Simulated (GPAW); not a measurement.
Crystal: CuO (Tenorite).

```
Cu O
1.0
     2.34185   -1.71130    0.00000
     2.34185    1.71130    0.00000
    -0.85003    0.00000    5.05787
Cu O
2 2
Cartesian
  0.7459 -0.8557 2.5289
  1.1709 0.8557 0.0000
  1.7043 0.2793 3.7934
  2.1293 -0.2793 1.2645
```

```yaml
Program: GPAW 26.7.0
Task: single point
Functional: PBEsol
Potentials_or_basis: PAW data sets generated in the run's folder for this functional
Cutoff: 800 eV
Basis: pw
k_mesh: 10 × 10 × 5
Occupations: fermi-dirac, width 0.05 eV
Spin: no spin polarisation
```

On this cell: pressure -0.1 GPa; largest force 0.265 eV/Å; band gap on the k mesh none (metal or under the smearing width).

The same run follows on a disturbed copy (atoms moved at random, drawn with an rms of 0.05 Å):

```
Cu O
1.0
     2.34185   -1.71130    0.00000
     2.34185    1.71130    0.00000
    -0.85003    0.00000    5.05787
Cu O
2 2
Direct
  0.50631 0.99109 0.50005
  0.99695 0.51187 0.00777
  0.41258 0.58217 0.75430
  0.57936 0.40935 0.25162
```

Question: What does the disturbed cell give?

Answer: The energy (extrapolated to zero smearing) moves by +4.9 meV/atom; pressure -0.4 GPa; largest force 0.432 eV/Å; band gap on the k mesh none (metal or under the smearing width).

Forces on the atoms (eV/Å):
```
Cu  -0.044  0.142  0.405
Cu  -0.195  0.030 -0.342
O    0.094 -0.395 -0.112
O    0.144  0.224  0.049
```

Stress tensor (GPa, compression positive):
```
-0.35 -0.22 -1.39
-0.22  0.94 -0.50
-1.39 -0.50 -1.74
```

Caveats: with this Cu data set, volumes or pressures lay over 1.5 % or 2 GPa off other programs in two to four cells of ten; the run has no spin polarisation; semilocal functionals often make such compounds metallic where correlation or magnetic order opens a gap, which also shifts bond lengths.

Of two timed runs behind this (PBEsol single point; inputs of 4 atoms), the shorter needed 5.1 min of wall time and the longer 5.3 min, on one thread of Arm Neoverse V2. The hosts were shared with other jobs.
